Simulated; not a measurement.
A first try at a single point of HgS, space group Fm-3m, using the program, Python API.

`scf_hgs.py`:
```python
# -*- coding: utf-8 -*-
import dft as az
import numpy as np
from pymatgen.core import Structure

crystal = (
    az.Lattice.from_parameters(3.946738, 3.946738, 3.946738, alpha=60.0, beta=60.0, gamma=60.0)
    .atom("Hg", (0.0, 0.0, 0.0))
    .atom("S", (0.5, 0.5, 0.5))
)

job = (
    crystal.calculation()
    .occupations("fixed")
    .kpoints(6, 6, 6)
    .functional("pbesol")
    .density()
)
def show(event):
    row = event["data"]
    if event["event"] == "scf_iter" and row.get("harris_foulkes_ev") is not None:
        print(f"  iteration {row['iter']:3d}  Harris-Foulkes {row['harris_foulkes_ev']:.5f} eV  residual {row['dr2_ev']:.2e}")


done = job.session().plan().execute(on_event=show)
data = done.report

for key in ("converged", "n_iterations", "n_electrons", "n_kpoints", "n_pw", "n_symmetry_ops", "free_energy_ev", "fermi_energy_ev"):
    print(f"{key:18s} {data[key]}")

final = Structure(done.lattice.cell_ang, [s.symbol for s in done.lattice.sites], [s.position_frac for s in done.lattice.sites])
for index, (site, neighbours) in enumerate(zip(final, final.get_all_neighbors(5.5))):
    first = min(n.nn_distance for n in neighbours)
    shell = [n for n in neighbours if n.nn_distance < 1.2 * first]
    mean = sum(n.nn_distance for n in shell) / len(shell)
    print(f"atom {index} {site.specie.symbol}: {len(shell)} neighbours within 1.2 of the shortest distance, mean {mean:.3f} A")

rho = done.density()
total = sum(ch.density_e_per_ang3 for ch in rho.channels[:2]) if len(rho.channels) < 3 else rho.channels[0].density_e_per_ang3
print("grid", rho.dims, "electrons", round(float(total.mean() * rho.cell_volume_ang3), 4))
profile = total.mean(axis=(1, 2))
print("planar average along grid axis 0 (e/A^3):")
print(np.array2string(profile[:: max(len(profile) // 16, 1)], precision=4))
```

`python scf_hgs.py` gives:
```text
DeckWarning: basis.ecutwfc = 420 eV, auto-derived from the records' recommended cutoffs: set by Hg (normal level)
  iteration   1  Harris-Foulkes -14552.89020 eV  residual 3.36e-03
RunWarning: iter 1: σ=0 fill of 13 bands saw a band overlap (occupied 10.3712 eV > unoccupied 8.4328 eV) — on an unconverged iterate often a transient of an unconverged empty band; one that stands at [...]
  iteration   2  Harris-Foulkes -14552.89035 eV  residual 3.17e-04
  iteration   3  Harris-Foulkes -14552.89036 eV  residual 8.61e-05
  iteration   4  Harris-Foulkes -14552.89034 eV  residual 6.16e-06
  iteration   5  Harris-Foulkes -14552.89034 eV  residual 1.28e-07
  iteration   6  Harris-Foulkes -14552.89034 eV  residual 8.05e-10
RunWarning: the bands overlap at the fill by count (13 filled at each k-point of a channel): the highest filled level, 10.330387 eV at k-index 3, stands 1.9255 eV over the lowest empty one, 8.404875 [...]
converged          True
n_iterations       6
n_electrons        26.0
n_kpoints          16
n_pw               869
n_symmetry_ops     48
free_energy_ev     -14552.890342434372
fermi_energy_ev    10.330386601214158
atom 0 Hg: 6 neighbours within 1.2 of the shortest distance, mean 2.791 A
atom 1 S: 6 neighbours within 1.2 of the shortest distance, mean 2.791 A
grid (27, 27, 27) electrons 26.0
planar average along grid axis 0 (e/A^3):
[1.376  1.322  1.175  0.971  0.7533 0.5604 0.4186 0.3382 0.3093 0.3067
 0.31   0.3107 0.3075 0.3038 0.3038 0.3075 0.3107 0.31   0.3067 0.3093
 0.3382 0.4186 0.5604 0.7533 0.971  1.175  1.322 ]
```
(Warnings from the package without file and line, shortened.)

No error stopped it. What is wrong with the input all the same?

The fault: fixed occupations, though the bands overlap at this level of theory. Mended:

`scf_hgs.py`:
```python
# -*- coding: utf-8 -*-
import dft as az
import numpy as np
from pymatgen.core import Structure

crystal = (
    az.Lattice.from_parameters(3.946738, 3.946738, 3.946738, alpha=60.0, beta=60.0, gamma=60.0)
    .atom("Hg", (0.0, 0.0, 0.0))
    .atom("S", (0.5, 0.5, 0.5))
)

job = (
    crystal.calculation()
    .occupations("fermi_dirac", width=0.1)
    .kpoints(6, 6, 6)
    .functional("pbesol")
    .density()
)
def show(event):
    row = event["data"]
    if event["event"] == "scf_iter" and row.get("harris_foulkes_ev") is not None:
        print(f"  iteration {row['iter']:3d}  Harris-Foulkes {row['harris_foulkes_ev']:.5f} eV  residual {row['dr2_ev']:.2e}")


done = job.session().plan().execute(on_event=show)
data = done.report

for key in ("converged", "n_iterations", "n_electrons", "n_kpoints", "n_pw", "n_symmetry_ops", "free_energy_ev", "fermi_energy_ev"):
    print(f"{key:18s} {data[key]}")

final = Structure(done.lattice.cell_ang, [s.symbol for s in done.lattice.sites], [s.position_frac for s in done.lattice.sites])
for index, (site, neighbours) in enumerate(zip(final, final.get_all_neighbors(5.5))):
    first = min(n.nn_distance for n in neighbours)
    shell = [n for n in neighbours if n.nn_distance < 1.2 * first]
    mean = sum(n.nn_distance for n in shell) / len(shell)
    print(f"atom {index} {site.specie.symbol}: {len(shell)} neighbours within 1.2 of the shortest distance, mean {mean:.3f} A")

rho = done.density()
total = sum(ch.density_e_per_ang3 for ch in rho.channels[:2]) if len(rho.channels) < 3 else rho.channels[0].density_e_per_ang3
print("grid", rho.dims, "electrons", round(float(total.mean() * rho.cell_volume_ang3), 4))
profile = total.mean(axis=(1, 2))
print("planar average along grid axis 0 (e/A^3):")
print(np.array2string(profile[:: max(len(profile) // 16, 1)], precision=4))
```

The mended script runs so:

```console
$ python scf_hgs.py
DeckWarning: basis.ecutwfc = 420 eV, auto-derived from the records' recommended cutoffs: set by Hg (normal level)
  iteration   1  Harris-Foulkes -14552.99225 eV  residual 2.54e-02
  iteration   2  Harris-Foulkes -14552.98699 eV  residual 5.78e-03
  iteration   3  Harris-Foulkes -14552.98558 eV  residual 1.60e-04
  iteration   4  Harris-Foulkes -14552.98563 eV  residual 1.13e-05
  iteration   5  Harris-Foulkes -14552.98563 eV  residual 8.45e-07
  iteration   6  Harris-Foulkes -14552.98563 eV  residual 3.91e-08
converged          True
n_iterations       6
n_electrons        26.0
n_kpoints          16
n_pw               869
n_symmetry_ops     48
free_energy_ev     -14552.985632766005
fermi_energy_ev    10.19571058517572
atom 0 Hg: 6 neighbours within 1.2 of the shortest distance, mean 2.791 A
atom 1 S: 6 neighbours within 1.2 of the shortest distance, mean 2.791 A
grid (27, 27, 27) electrons 26.0
planar average along grid axis 0 (e/A^3):
[1.3773 1.3231 1.1755 0.9712 0.7535 0.5609 0.4192 0.3387 0.3094 0.3064
 0.3094 0.3097 0.3063 0.3024 0.3024 0.3063 0.3097 0.3094 0.3064 0.3094
 0.3387 0.4192 0.5609 0.7535 0.9712 1.1755 1.3231]
```
(Warnings from the package without file and line.)

Notes:
- Absolute energies stand on the zero of these potentials, so only differences at equal settings mean something. A total without «per atom» is that of the cell as typed.
- For a metal this k-point mesh is coarse: on a finer one energies can move by several to tens of meV an atom and pressures by half a GPa or more, differences at one mesh by less.
- Only differences from the Fermi energy are physical; the zero of the scale is a convention.
- Spin-orbit coupling, which matters for elements this heavy, is left out.
- Grid values close to the nuclei reflect the PAW or pseudopotential construction, not the all-electron fields.
- The structure comes from a database of computed cells and needn't be a stable or known phase.
- Wall time of the script: 0.8 s on 1 thread of Intel(R) Xeon(R) 6975P-C (Granite Rapids), with other jobs on the host, peak memory 0.37 GiB.
